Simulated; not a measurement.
## Varying the input for Nb$_{2}$C

The reference input for the program (plane-wave DFT with PAW):

```yaml
crystal:
  lattice:
    - [3.1483736437, 0.0, 0.0]
    - [-1.5741868219, 2.7265715561, 0.0]
    - [0.0, 0.0, 4.9956079]
  atoms:
    - { symbol: Nb, position: [0.66666667, 0.33333333, 0.74864809] }
    - { symbol: Nb, position: [0.33333333, 0.66666667, 0.25135191] }
    - { symbol: C, position: [0.0, 0.0, 0.0] }
basis:
  ecutwfc: 420
kpoints:
  mp_grid: { grid: [6, 6, 4] }
hamiltonian:
  xc: pbe
scf:
  occupations: { method: gaussian, width: 0.1 }
output:
  forces: true
  stress: true
  eigenvalues: true
```

Command:

```bash
dft run input.yaml --threads 1 --pin off --max-ram 1331MiB --backend cpu --events-out ev --progress --plain --runs-dir out
```

The run converges in 6 SCF iterations on 24 irreducible k-points: pressure -2.83 GPa, largest force 0.108 eV/Å, no gap.

The inputs are trials, many of them unsound on purpose. Their numbers show the effect of the settings and aren't properties of the material. Each trial's input is given as a difference from the reference's; energies are extrapolated to zero smearing where there is one, and pressure is positive in compression.

Question: Trial 1:

```diff
 basis:
+  ecutrho_ratio: 4
 hamiltonian:
+  dispersion: d3bjatm
 scf:
-  occupations: { method: gaussian, width: 0.1 }
+  occupations: { method: methfessel_paxton, width: 0.26 }
```

What happens?

Answer: The run converges in 6 SCF iterations on 24 irreducible k-points: pressure -8.03 GPa, largest force 0.098 eV/Å, no gap.

Question: Trial 2:

```diff
 basis:
-  ecutwfc: 420
+  ecutwfc: 40
 kpoints:
-  mp_grid: { grid: [6, 6, 4] }
+  mp_grid: { grid: [6, 6, 2] }
 hamiltonian:
-  xc: pbe
+  xc: pbe0
+  hubbard: { sites: [{ species: Nb, l: d, u: 7.5, j: 0.78 }] }
 scf:
-  occupations: { method: gaussian, width: 0.1 }
+  occupations: { method: methfessel_paxton }
+  max_iter: 78
```

What does the program give?

Answer: It warns that the cutoff lies under the recommended one, 420 eV for these potentials; that the threshold of exact exchange is loose for the stress; that the SCF threshold is loose for the stress. The program refuses the input:

```text
Error: the overlap matrix of the Hubbard term's all-electron orbitals has the eigenvalue -1.1e-2, so they cannot be made orthonormal, and this SCF or pass stopped before solving anything. Leave out the most diffuse orbitals (hamiltonian.pseudopotentials.exclude_wavefunctions) …
```

Question: Trial 3:

```diff
 kpoints:
-  mp_grid: { grid: [6, 6, 4] }
+  mp_grid: { kspacing: 1.5 }
 hamiltonian:
-  xc: pbe
+  xc: revpbe
 scf:
+  mixing: { beta: 0.33 }
+  initial_density: { chi_scale: 0, normalization: atom }
+  algorithm: density_mixing
+  max_iter: 100
+phonons:
+  method: fd
```

What happens?

Answer: The program refuses the input:

```text
Error: invalid value for `phonons.supercell`: required by the finite-displacement method on a deck with neither qmesh nor qpoints — the diagonal repeat sets the real-space truncation of the force constants; set supercell: [n1, n2, n3], or qmesh: [n1, n2 …
```

Next try, with these keys changed back:

```diff
-phonons:
-  method: fd
```

The run converges in 9 SCF iterations on 2 irreducible k-points: pressure 1.67 GPa, largest force 1.306 eV/Å, no gap. Forces of revPBE on these PAW sets can be off by 10 %.

Question: Trial 4 (origin moved):

```diff
 crystal:
   atoms:
-    - { symbol: Nb, position: [0.66666667, 0.33333333, 0.74864809] }
-    - { symbol: Nb, position: [0.33333333, 0.66666667, 0.25135191] }
-    - { symbol: C, position: [0.0, 0.0, 0.0] }
+    - { symbol: Nb, position: [1.2556666667, 0.8333333333, 0.91864809] }
+    - { symbol: Nb, position: [0.9223333333, 1.1666666667, 0.42135191] }
+    - { symbol: C, position: [0.589, 0.5, 0.17] }
-basis:
-  ecutwfc: 420
+basis: {}
 hamiltonian:
-  xc: pbe
+  xc: pbesol
+magnetization:
+  spin_polarized: true
+  initial_magnetization: 5.0
+  spin_locking: { lock_magnetization: hard }
```

What happens?

Answer: The run converges in 9 SCF iterations on 24 irreducible k-points: pressure 13.38 GPa, largest force 0.890 eV/Å, no gap, cell moment 5.00 μB. It warns that the SCF threshold is loose for the stress.

Question: Trial 5:

```diff
 basis:
+  ecutrho_ratio: 2
 scf:
+  max_iter: 67
```

What happens?

Answer: The run converges in 6 SCF iterations on 24 irreducible k-points: energy 0.58 meV per atom below the reference, pressure -2.80 GPa, largest force 0.107 eV/Å, no gap. It warns that the density cutoff lies under the recommended one.

Question: Trial 6:

```diff
 basis:
-  ecutwfc: 420
+  ecutwfc: 270
 scf:
+  n_extra_bands: 1
```

How does this run end?

Answer: The run converges in 7 SCF iterations on 24 irreducible k-points: energy 209 meV per atom above the reference, pressure -2.24 GPa, largest force 0.040 eV/Å, no gap. It warns that the cutoff lies under the recommended one, 420 eV for these potentials.

Question: Trial 7:

```diff
 basis:
+  ecutrho_ratio: 3
 hamiltonian:
-  xc: pbe
+  xc: blyp
 scf:
-  occupations: { method: gaussian, width: 0.1 }
+  occupations: { method: cold }
+  n_extra_bands: 1
+  max_iter: 300
+magnetization:
+  spin_polarized: true
```

How does this run end?

Answer: The run converges in 11 SCF iterations on 24 irreducible k-points: pressure 5.42 GPa, largest force 0.244 eV/Å, no gap, cell moment 0.00 μB. It warns that the density cutoff lies under the recommended one; that no starting moments were given; that the state wasn't tested for a lower one. Forces of BLYP on these PAW sets can be off by 10 %.

Question: Trial 8:

```diff
 hamiltonian:
-  xc: pbe
+  xc: pbesol
 scf:
+  max_iter: 80
+  convergence: { dr2_threshold: "1e-9 eV" }
 output:
+  dos: { projected: true }
```

How does this run end?

Answer: The run converges in 7 SCF iterations on 24 irreducible k-points: pressure -8.94 GPa, largest force 0.275 eV/Å, no gap. It warns that the SCF threshold is loose for the stress.

Question: Trial 9:

```diff
 crystal:
   atoms:
-    - { symbol: Nb, position: [0.66666667, 0.33333333, 0.74864809] }
-    - { symbol: Nb, position: [0.33333333, 0.66666667, 0.25135191] }
+    - { symbol: Nb, position: [0.6666666667, 0.3333333333, 0.74864809], spin: 0.1 }
+    - { symbol: Nb, position: [0.3333333333, 0.6666666667, 0.25135191], spin: 0.1 }
 basis:
-  ecutwfc: 420
+  ecutwfc: 160
 hamiltonian:
-  xc: pbe
+  xc: pbesol
 scf:
+  lower_state_search: "off"
 output:
+  populations: true
+  dos: { projected: true }
+magnetization:
+  spin_polarized: true
```

How does this run end?

Answer: The run converges in 12 SCF iterations on 24 irreducible k-points: pressure 2.68 GPa (unreliable at so low a cutoff), largest force 0.039 eV/Å (unreliable too), no gap, cell moment 0.00 μB. It warns that the cutoff lies under the recommended one, 420 eV for these potentials; that the starting moments were lost.

Question: Trial 10 (volume scaled):

```diff
 crystal:
   lattice:
-    - [3.1483736437, 0.0, 0.0]
-    - [-1.5741868219, 2.7265715561, 0.0]
-    - [0.0, 0.0, 4.9956079]
+    - [3.1999955014, 0.0, 0.0]
+    - [-1.5999977507, 2.7712773962, 0.0]
+    - [0.0, 0.0, 5.0775176696]
 kpoints:
-  mp_grid: { grid: [6, 6, 4] }
+  mp_grid: { grid: [3, 3, 1] }
```

How does this run end?

Answer: The run converges in 7 SCF iterations on 3 irreducible k-points: energy 135 meV per atom below the reference, pressure -14.75 GPa, largest force 1.752 eV/Å, no gap.

Question: Trial 11:

```diff
 crystal:
   atoms:
-    - { symbol: Nb, position: [0.66666667, 0.33333333, 0.74864809] }
-    - { symbol: Nb, position: [0.33333333, 0.66666667, 0.25135191] }
+    - { symbol: Nb, position: [0.6666666667, 0.3333333333, 0.74864809], spin: 0.5 }
+    - { symbol: Nb, position: [0.3333333333, 0.6666666667, 0.25135191], spin: -0.5 }
 basis:
-  ecutwfc: 420
+  ecutwfc: "12 Ha"
+  xc_grid: 3
 hamiltonian:
-  xc: pbe
+  xc: pbesol
 scf:
-  occupations: { method: gaussian, width: 0.1 }
+  occupations: { method: tetrahedron }
+  lower_state_search: "off"
 output:
+  populations: true
+magnetization:
+  spin_polarized: true
```

What does the program give?

Answer: The run converges in 13 SCF iterations on 24 irreducible k-points: pressure -8.46 GPa, largest force 0.246 eV/Å, no gap, cell moment 0.00 μB. It warns that the printed bands weren't solved further after the SCF; that the cutoff lies under the recommended one, 420 eV for these potentials; that the starting moments were lost; that the state wasn't tested for a lower one; that forces and stress under tetrahedra may miss the energy's slope.

Question: Trial 12:

```diff
 basis:
-  ecutwfc: 420
+  ecutwfc: 400
 scf:
-  occupations: { method: gaussian, width: 0.1 }
+  occupations: { method: fermi_dirac, width: 0.027 }
+  mixing:
+    algorithm: broyden
+    ndim: 12
+    preconditioner: local_kerker
+    q_tf: 0.85
+  max_iter: 90
```

What does the program give?

Answer: The run converges in 6 SCF iterations on 24 irreducible k-points: energy 1.15 meV per atom above the reference, pressure -2.82 GPa, largest force 0.103 eV/Å, no gap. It warns that the cutoff lies under the recommended one, 420 eV for these potentials.

Wall time of the runs with 3 atoms in the input, where recorded: revPBE single point, 1.4 s; PBE single point (5 runs), 0.98 to 3.6 s each; PBE+D3(BJ)+ATM single point, 2.6 s; PBEsol single point (4 runs), 3.2 to 9.2 s each; BLYP single point, 6.3 s. They ran on one thread (processor not recorded). This isn't a like-for-like benchmark. The program was a development build.
